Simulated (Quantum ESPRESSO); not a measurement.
# TaRu (Cmmm) in Quantum ESPRESSO: reference runs

How does TaRu come out in PBEsol? The cell is run as given and disturbed, and energy against volume gives the equilibrium volume and stiffness.

Everything below comes from runs of Quantum ESPRESSO 7.5. Logs are shortened: lines on timing, memory, paths and dates and some standing lists are left out, and cuts for length are marked.

**1. Starting point**

The structure is orthorhombic, space group Cmmm (No. 65). Conventional cell: a = 3.308 Å, b = 4.683 Å, c = 4.162 Å, α = 90.00°, β = 90.00°, γ = 90.00°. Ta (site symmetry mmm) is surrounded by 4 Ru at 2.66 Å and 4 Ta at 2.87 Å. Ru (site symmetry mmm) has 4 Ta at 2.66 Å and 4 Ru at 2.87 Å as nearest neighbours.

The cell comes from a database or a generator and needn't be the stable form of this composition.

**2. Single point, PBEsol**

pw.in reads:

```
&CONTROL
  calculation = 'scf'
  prefix = 'pwscf'
  outdir = './tmp'
  pseudo_dir = './pseudo'
  tprnfor = .true.
  tstress = .true.
  disk_io = 'low'
/
&SYSTEM
  ibrav = 0
  celldm(1) = 8
  nat = 2
  ntyp = 2
  ecutwfc = 56
  ecutrho = 448
  nbnd = 22
  occupations = 'smearing'
  smearing = 'fd'
  degauss = 0.00367493
/
&ELECTRONS
  conv_thr = 4d-10
  electron_maxstep = 120
  mixing_beta = 0.5
/
ATOMIC_SPECIES
Ta   180.9479 ta_pbesol_v1.uspp.F.UPF
Ru   101.0700 ru_pbesol_v1.2.uspp.F.UPF
CELL_PARAMETERS alat
  0.3907296945898  -0.5531259074829   0.0000000000000
  0.3907296945898   0.5531259074829   0.0000000000000
  0.0000000000000   0.0000000000000   0.9832299356054
ATOMIC_POSITIONS crystal
Ta     0.5000000000    0.5000000000    0.5000000000
Ru     0.0000000000    0.0000000000    0.0000000000
K_POINTS automatic
10 10 7 0 0 0
```

pp_density.in reads:

```
&INPUTPP
  prefix = 'pwscf'
  outdir = './tmp'
  filplot = 'density.dat'
  plot_num = 0
/
&PLOT
  nfile = 1
  filepp(1) = 'density.dat'
  iflag = 3
  output_format = 6
  fileout = 'density.cube'
/
```

pp_potential.in reads:

```
&INPUTPP
  prefix = 'pwscf'
  outdir = './tmp'
  filplot = 'potential.dat'
  plot_num = 11
/
&PLOT
  nfile = 1
  filepp(1) = 'potential.dat'
  iflag = 3
  output_format = 6
  fileout = 'potential.cube'
/
```

Potentials or basis: GBRV 1.5 PBEsol.

Run with:

```console
> OMP_NUM_THREADS=1 mpirun -n 2 pw.x -nk 2 -in pw.in > pw.out
> OMP_NUM_THREADS=1 mpirun -n 1 pp.x -in pp_density.in > pp_density.out
> OMP_NUM_THREADS=1 mpirun -n 1 pp.x -in pp_potential.in > pp_potential.out
```

pw.out:

```text
This program is part of the open-source Quantum ESPRESSO suite
     for quantum simulation of materials; please cite
         "P. Giannozzi et al., J. Phys.:Condens. Matter 21 395502 (2009);
         "P. Giannozzi et al., J. Phys.:Condens. Matter 29 465901 (2017);
         "P. Giannozzi et al., J. Chem. Phys. 152 154105 (2020);
     in publications or presentations arising from this work. More details at

     Message from routine setup:
     using ibrav=0 with symmetry is DISCOURAGED, use correct ibrav instead

     K-points division:     npool     =       2
     Subspace diagonalization in iterative solution of the eigenvalue problem:
     a serial algorithm will be used

     G-vector sticks info
     --------------------
     sticks:   dense  smooth     PW     G-vecs:    dense   smooth      PW
     Sum         981     487    165                34769    12295    2305

     Using Slab Decomposition

     bravais-lattice index     =            0
     lattice parameter (alat)  =       8.0000  a.u.
     unit-cell volume          =     217.5983 (a.u.)^3
     number of atoms/cell      =            2
     number of atomic types    =            2
     number of electrons       =        29.00
     number of Kohn-Sham states=           22
     kinetic-energy cutoff     =      56.0000  Ry
     charge density cutoff     =     448.0000  Ry
     scf convergence threshold =      4.0E-10
     mixing beta               =       0.5000
     number of iterations used =            8  plain     mixing
     Exchange-correlation= SLA  PW   PSX  PSC
                           (   1   4  10   8   0   0   0)

     celldm(1)=   8.000000  celldm(2)=   0.000000  celldm(3)=   0.000000
     celldm(4)=   0.000000  celldm(5)=   0.000000  celldm(6)=   0.000000

     crystal axes: (cart. coord. in units of alat)
               a(1) = (   0.390730  -0.553126   0.000000 )
               a(2) = (   0.390730   0.553126   0.000000 )
               a(3) = (   0.000000   0.000000   0.983230 )

     reciprocal axes: (cart. coord. in units 2 pi/alat)
               b(1) = (  1.279657 -0.903953  0.000000 )
               b(2) = (  1.279657  0.903953 -0.000000 )
               b(3) = ( -0.000000  0.000000  1.017056 )

     PseudoPot. # 1 for Ta read from file:
     ta_pbesol_v1.uspp.F.UPF
     Pseudo is Ultrasoft + core correction, Zval = 13.0
     Generated by new atomic code, or converted to UPF format
     Using radial grid of  921 points,  7 beta functions with:
                l(1) =   0
                l(2) =   0
                l(3) =   1
                l(4) =   1
                l(5) =   2
                l(6) =   2
                l(7) =   3
     Q(r) pseudized with  6 coefficients,  rinner =    1.300   1.300   1.300
                                                       1.300   1.300   1.300
                                                       1.300

     PseudoPot. # 2 for Ru read from file:
     ru_pbesol_v1.2.uspp.F.UPF
     Pseudo is Ultrasoft + core correction, Zval = 16.0
     Generated by new atomic code, or converted to UPF format
     Using radial grid of  967 points,  6 beta functions with:
                l(1) =   0
                l(2) =   0
                l(3) =   1
                l(4) =   1
                l(5) =   2
                l(6) =   2
     Q(r) pseudized with  8 coefficients,  rinner =    1.300   1.300   1.300
                                                       1.300   1.300

     atomic species   valence    mass     pseudopotential
     Ta               13.00   180.94790     Ta( 1.00)
     Ru               16.00   101.07000     Ru( 1.00)

      8 Sym. Ops., with inversion, found

   Cartesian axes

     site n.     atom                  positions (alat units)
         1        Ta     tau(   1) = (   0.3907297   0.0000000   0.4916150  )
         2        Ru     tau(   2) = (   0.0000000   0.0000000   0.0000000  )

     number of k points=   124  Fermi-Dirac smearing, width (Ry)=  0.0037

     Number of k-points >= 100: set verbosity='high' to print them.

     Dense  grid:    34769 G-vectors     FFT dimensions: (  40,  40,  54)

     Smooth grid:    12295 G-vectors     FFT dimensions: (  25,  25,  40)

     Initial potential from superposition of free atoms

     starting charge      27.9990, renormalised to      29.0000

     negative rho (up, down):  1.700E-01 0.000E+00
     Starting wfcs are   26 randomized atomic wfcs

     Self-consistent Calculation

     iteration #  1     ecut=    56.00 Ry     beta= 0.50
     Davidson diagonalization with overlap
     ethr =  1.00E-02,  avg # of iterations =  3.3

     negative rho (up, down):  1.698E-01 0.000E+00

     total energy              =    -335.81667113 Ry
     estimated scf accuracy    <       0.77265668 Ry

     iteration #  2     ecut=    56.00 Ry     beta= 0.50
     Davidson diagonalization with overlap
     ethr =  2.66E-03,  avg # of iterations =  2.0

     negative rho (up, down):  1.693E-01 0.000E+00

     total energy              =    -335.67848874 Ry
     estimated scf accuracy    <       1.74399758 Ry

     iteration #  3     ecut=    56.00 Ry     beta= 0.50
     Davidson diagonalization with overlap
     ethr =  2.66E-03,  avg # of iterations =  1.9

     negative rho (up, down):  1.706E-01 0.000E+00

     total energy              =    -335.95177493 Ry
     estimated scf accuracy    <       0.65911159 Ry

     iteration #  4     ecut=    56.00 Ry     beta= 0.50
     Davidson diagonalization with overlap
     ethr =  2.27E-03,  avg # of iterations =  1.0

     negative rho (up, down):  1.712E-01 0.000E+00

     total energy              =    -336.01479035 Ry
     estimated scf accuracy    <       0.00307812 Ry

     iteration #  5     ecut=    56.00 Ry     beta= 0.50
     Davidson diagonalization with overlap
     ethr =  1.06E-05,  avg # of iterations =  4.0

     negative rho (up, down):  1.714E-01 0.000E+00

     total energy              =    -336.01528091 Ry
     estimated scf accuracy    <       0.00014915 Ry

     iteration #  6     ecut=    56.00 Ry     beta= 0.50
     Davidson diagonalization with overlap
     ethr =  5.14E-07,  avg # of iterations =  2.0

     negative rho (up, down):  1.715E-01 0.000E+00

     total energy              =    -336.01529504 Ry
     estimated scf accuracy    <       0.00001280 Ry

     iteration #  7     ecut=    56.00 Ry     beta= 0.50
     Davidson diagonalization with overlap
     ethr =  4.41E-08,  avg # of iterations =  2.0

     negative rho (up, down):  1.715E-01 0.000E+00

     total energy              =    -336.01529670 Ry
     estimated scf accuracy    <       0.00000024 Ry

     iteration #  8     ecut=    56.00 Ry     beta= 0.50
     Davidson diagonalization with overlap
     ethr =  8.19E-10,  avg # of iterations =  4.0

     negative rho (up, down):  1.715E-01 0.000E+00

     total energy              =    -336.01529681 Ry
     estimated scf accuracy    <       0.00000016 Ry

     iteration #  9     ecut=    56.00 Ry     beta= 0.50
     Davidson diagonalization with overlap
     ethr =  5.37E-10,  avg # of iterations =  1.0

     negative rho (up, down):  1.714E-01 0.000E+00

     total energy              =    -336.01529682 Ry
     estimated scf accuracy    <          5.3E-09 Ry

     iteration # 10     ecut=    56.00 Ry     beta= 0.50
     Davidson diagonalization with overlap
     ethr =  1.82E-11,  avg # of iterations =  2.0

     negative rho (up, down):  1.714E-01 0.000E+00

     End of self-consistent calculation

     Number of k-points >= 100: set verbosity='high' to print the bands.

     the Fermi energy is    20.4780 ev

!    total energy              =    -336.01529682 Ry
     estimated scf accuracy    <          2.2E-10 Ry
     smearing contrib. (-TS)   =      -0.00145065 Ry
     internal energy E=F+TS    =    -336.01384617 Ry

     The total energy is F=E-TS. E is the sum of the following terms:
     one-electron contribution =     -60.01726744 Ry
     hartree contribution      =      47.16970262 Ry
     xc contribution           =     -67.76043186 Ry
     ewald contribution        =    -255.40584950 Ry

     convergence has been achieved in  10 iterations

     negative rho (up, down):  1.714E-01 0.000E+00

     Forces acting on atoms (cartesian axes, Ry/au):

     atom    1 type  1   force =     0.00000000    0.00000000    0.00000000
     atom    2 type  2   force =     0.00000000    0.00000000    0.00000000

     Total force =     0.000000     Total SCF correction =     0.000000

     Computing stress (Cartesian axis) and pressure

     negative rho (up, down):  1.714E-01 0.000E+00
          total   stress  (Ry/bohr**3)                   (kbar)     P=      -90.12
  -0.00054501  -0.00000000   0.00000000          -80.17       -0.00        0.00
   0.00000000  -0.00070527   0.00000000            0.00     -103.75        0.00
   0.00000000   0.00000000  -0.00058758            0.00        0.00      -86.44

=------------------------------------------------------------------------------=
   JOB DONE.
=------------------------------------------------------------------------------=
```

Wall time 28 s (2 MPI ranks of Arm Neoverse V2, shared host); peak memory 0.38 GiB.

What came out:

```
Free energy            : -4571.7210 eV
Pressure               : -9.0 GPa
Band gap on the k mesh : none (metal or under the smearing width)
```

Levels at points of the mesh, in eV from the Fermi level:
```csv
k point,band 12,band 13,band 14,band 15,band 16,band 17
"(0.00, 0.00, 0.00)",-2.66,-1.60,-0.33,-0.30,0.99,2.46
"(0.00, -0.50, 0.00)",-2.63,-1.87,-1.51,-0.74,0.02,2.86
"(-0.50, -0.50, 0.00)",-4.09,0.52,1.11,1.89,3.08,4.04
```

The run has no spin-orbit coupling, so splittings on Ta are missing.

**3. Single point, PBEsol, 15.16 Å³/atom**

Changes to pw.in since step 2:

```diff
@@ -7,3 +7,3 @@
   tstress = .true.
-  disk_io = 'low'
+  disk_io = 'nowf'
 /
@@ -11,3 +11,2 @@
   ibrav = 0
-  celldm(1) = 8
   nat = 2
@@ -29,6 +28,6 @@
 Ru   101.0700 ru_pbesol_v1.2.uspp.F.UPF
-CELL_PARAMETERS alat
-  0.3907296945898  -0.5531259074829   0.0000000000000
-  0.3907296945898   0.5531259074829   0.0000000000000
-  0.0000000000000   0.0000000000000   0.9832299356054
+CELL_PARAMETERS angstrom
+   1.6203549333   -2.2938115668    0.0000000000
+   1.6203549333    2.2938115668    0.0000000000
+   0.0000000000    0.0000000000    4.0774517494
 ATOMIC_POSITIONS crystal
```

Potentials or basis: GBRV 1.5 PBEsol.

Run with:

```console
> OMP_NUM_THREADS=1 mpirun -n 2 pw.x -nk 2 -in pw.in > pw.out
```

Run time: 24 s. Hardware: 2 MPI ranks of Arm Neoverse V2, shared host; peak memory 0.38 GiB.

The run converged. Its results:

```yaml
Free_energy: -4571.7384 eV
Pressure: 6.9 GPa
Band_gap_on_the_k_mesh: none (metal or under the smearing width)
```

**4. Single point, PBEsol, 15.48 Å³/atom**

Changes to pw.in since step 3:

```diff
@@ -29,5 +29,5 @@
 CELL_PARAMETERS angstrom
-   1.6203549333   -2.2938115668    0.0000000000
-   1.6203549333    2.2938115668    0.0000000000
-   0.0000000000    0.0000000000    4.0774517494
+   1.6317662595   -2.3099657016    0.0000000000
+   1.6317662595    2.3099657016    0.0000000000
+   0.0000000000    0.0000000000    4.1061671444
 ATOMIC_POSITIONS crystal
```

Run with:

```console
> OMP_NUM_THREADS=1 mpirun -n 2 pw.x -nk 2 -in pw.in > pw.out
```

It took 25 s on 2 MPI ranks of Arm Neoverse V2, shared host; peak memory 0.38 GiB.

It converged, with:

```
Free energy            : -4571.7543 eV
Pressure               : 1.0 GPa
Band gap on the k mesh : none (metal or under the smearing width)
```

**5. Single point, PBEsol, 15.80 Å³/atom**

Changes to pw.in since step 4:

```diff
@@ -29,5 +29,5 @@
 CELL_PARAMETERS angstrom
-   1.6317662595   -2.3099657016    0.0000000000
-   1.6317662595    2.3099657016    0.0000000000
-   0.0000000000    0.0000000000    4.1061671444
+   1.6430201756   -2.3258970030    0.0000000000
+   1.6430201756    2.3258970030    0.0000000000
+   0.0000000000    0.0000000000    4.1344864334
 ATOMIC_POSITIONS crystal
```

Run with:

```console
> OMP_NUM_THREADS=1 mpirun -n 2 pw.x -nk 2 -in pw.in > pw.out
```

Wall time 25 s (2 MPI ranks of Arm Neoverse V2, shared host); peak memory 0.38 GiB.

Results (log left out):

```
Free energy            : -4571.7477 eV
Pressure               : -4.3 GPa
Band gap on the k mesh : none (metal or under the smearing width)
```

**6. Single point, PBEsol, 16.12 Å³/atom**

Changes to pw.in since step 5:

```diff
@@ -29,5 +29,5 @@
 CELL_PARAMETERS angstrom
-   1.6430201756   -2.3258970030    0.0000000000
-   1.6430201756    2.3258970030    0.0000000000
-   0.0000000000    0.0000000000    4.1344864334
+   1.6541220000   -2.3416130000    0.0000000000
+   1.6541220000    2.3416130000    0.0000000000
+   0.0000000000    0.0000000000    4.1624230000
 ATOMIC_POSITIONS crystal
```

Potentials or basis: GBRV 1.5 PBEsol.

Run with:

```console
> OMP_NUM_THREADS=1 mpirun -n 2 pw.x -nk 2 -in pw.in > pw.out
```

Run time: 25 s. Hardware: 2 MPI ranks of Arm Neoverse V2, shared host; peak memory 0.38 GiB.

The run converged. Its results:

```yaml
Free_energy: -4571.7210 eV
Pressure: -9.0 GPa
Band_gap_on_the_k_mesh: none (metal or under the smearing width)
```

**7. Single point, PBEsol, 16.44 Å³/atom**

Changes to pw.in since step 6:

```diff
@@ -29,5 +29,5 @@
 CELL_PARAMETERS angstrom
-   1.6541220000   -2.3416130000    0.0000000000
-   1.6541220000    2.3416130000    0.0000000000
-   0.0000000000    0.0000000000    4.1624230000
+   1.6650767696   -2.3571208228    0.0000000000
+   1.6650767696    2.3571208228    0.0000000000
+   0.0000000000    0.0000000000    4.1899895186
 ATOMIC_POSITIONS crystal
```

Run with:

```console
> OMP_NUM_THREADS=1 mpirun -n 2 pw.x -nk 2 -in pw.in > pw.out
```

Run time: 26 s. Hardware: 2 MPI ranks of Arm Neoverse V2, shared host; peak memory 0.4 GiB.

Results (log left out):

```
Free energy            : -4571.6762 eV
Pressure               : -13.3 GPa
Band gap on the k mesh : none (metal or under the smearing width)
```

[end of part 1 of 2]
